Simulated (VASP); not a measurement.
A run of VASP 6.6.1:

The input INCAR:

```
SYSTEM = BaC2
PREC = Accurate
ENCUT = 520
EDIFF = 1E-6
ISMEAR = 0
SIGMA = 0.02
LREAL = .False.
LASPH = .True.
NELM = 100
ALGO = Normal
ISIF = 2
LWAVE = .False.
LCHARG = .True.
GGA = PE
LELF = .True.
LVHAR = .True.
NBANDS = 16
```

KPOINTS

```
Automatic mesh
0
Gamma
  10 10 10
  0 0 0
```

Contents of POSCAR:

```
BaC2
1.0
   -2.2003479298      2.2003479298      3.6837767251
    2.2003479298     -2.2003479298      3.6837767251
    2.2003479298      2.2003479298     -3.6837767251
Ba C
1 2
Direct
    0.0000000000      0.0000000000      0.0000000000
    0.5971173457      0.5971173457      0.0000000000
    0.4028826543      0.4028826543      0.0000000000
```

Potentials or basis: VASP PAW PBE potentials, release 64 (Ba_sv, C).

Launch:

```bash
$ cat potpaw_PBE.64/Ba_sv/POTCAR potpaw_PBE.64/C/POTCAR > POTCAR
$ mpirun -np 1 vasp_std > vasp.out
```

Hardware: 1 thread of Intel(R) Xeon(R) Platinum 8488C (Sapphire Rapids) (shared host).

How long does it take, and how much memory?

Run time: 86 s on 1 thread of Intel(R) Xeon(R) Platinum 8488C (Sapphire Rapids) (shared host), peak memory 0.28 GiB. Counts: scf iterations 13, k points 102.
